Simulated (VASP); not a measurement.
Here is a VASP 6.6.1 calculation.

The input run.py:

```python
from ase.calculators.vasp import Vasp
from ase.dft.bandgap import bandgap
from ase.io import read

atoms = read('Ta2C.xyz')
calc = Vasp(
    directory='calc',
    xc='rpbe',
    pp='PBE',
    setups='materialsproject',
    prec='Accurate',
    encut=520,
    ediff=1e-06,
    ismear=0,
    sigma=0.02,
    lreal=False,
    lasph=True,
    nelm=80,
    algo='Normal',
    isif=2,
    lwave=False,
    lcharg=True,
    lelf=True,
    lvhar=True,
    kpts=[10, 10, 6],
    gamma=True,
    nbands=20,
)
atoms.calc = calc

print('energy (eV):', atoms.get_potential_energy())
print('free energy (eV):', atoms.get_potential_energy(force_consistent=True))
print('forces (eV/A):')
print(atoms.get_forces())
print('stress (eV/A^3, Voigt):', atoms.get_stress())
print('Fermi level (eV):', calc.get_fermi_level())
gap, top, bottom = bandgap(calc)
print('band gap (eV):', gap, 'from (spin, k, band)', top, 'to', bottom)
```

Ta2C.xyz

```xyz
3
Lattice="3.1059000000 0.0000000000 0.0000000000 -1.5529500000 2.6897883016 0.0000000000 0.0000000000 0.0000000000 4.9464000000" Properties=species:S:1:pos:R:3 pbc="T T T"
Ta     1.5529500002      0.8965961004      3.6998577360
Ta    -0.0000000002      1.7931922012      1.2465422640
C      0.0000000000      0.0000000000      0.0000000000
```

Potentials or basis: VASP PAW PBE potentials, release 64 (Ta_pv, C).

The run is started by

```sh
$ python run.py
```

Problem. What does it give for the band gap on the k mesh?

Solution. None (metal or under the smearing width).

Problem. Estimate the pressure.

Solution. 8.1 GPa.

Problem. Predict the largest force.

Solution. 0.299 eV/Å.

Forces in eV/Å, atoms in the order of the input:
```
Ta   0.000  0.000 -0.299
Ta   0.000  0.000  0.299
C    0.000  0.000  0.000
```

Caveat: the PAW data sets were made with another functional, which shifts forces and pressure a little. Spin-orbit coupling is left out, which matters for the levels of Ta.

Time and hardware: the RPBE single point behind this (3 atoms in its input) took 35 s (wall time) on one MPI rank of Intel Xeon Platinum 8488C (Sapphire Rapids). The host was shared with other jobs.
